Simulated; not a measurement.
MgPd, DFT, LDA, PAW with the program's default frozen-core files, scalar-relativistic, run on 1 thread of Arm Neoverse V1 on a shared host.

The cell is COD entry 1538006, as deposited and not checked against the literature; nothing was relaxed.

Command: `dft run input.yaml --threads 1 --pin off --max-ram 2048MiB --backend cpu --events-out ev --progress --plain --runs-dir out`

```yaml
crystal:
  lattice:
    - [3.16, 0.0, 0.0]
    - [0.0, 3.16, 0.0]
    - [0.0, 0.0, 3.16]
  atoms:
    - { symbol: Mg, position: [0.0, 0.0, 0.0] }
    - { symbol: Pd, position: [0.5, 0.5, 0.5] }
kpoints:
  mp_grid: { grid: [12, 12, 12] }
  band_path:
    path:
      - [0.0, 0.0, 0.0]
      - [0.0, 0.5, 0.0]
      - [0.5, 0.5, 0.0]
      - [0.0, 0.0, 0.0]
      - [0.5, 0.5, 0.5]
      - [0.0, 0.5, 0.0]
      - [0.5, 0.5, 0.5]
      - [0.5, 0.5, 0.0]
    npoints: 5
scf:
  occupations: { method: fermi_dirac, width: 0.03 }
hamiltonian:
  xc: lda
  pseudopotentials: { kind: paw }
output:
  forces: true
  stress: true
  eigenvalues: true
  efg: { contact_densities: true }
```

**Question.** How large is the problem that the program sets up?

**Answer.** 84 irreducible k-points, 619 plane waves at Γ, 18 bands.

**Question.** About how long does it take, and how much memory does it use?

**Answer.** 4.9 s of wall time for 6 SCF iterations, with a peak of 0.35 GiB. Times on shared machines scatter by tens of per cent.

**Question.** And the same cell and mesh by full-potential LAPW, asked for forces, stress, eigenvalues and the same band path, on the same hardware?

**Answer.** 16 s, peak memory 0.34 GiB.
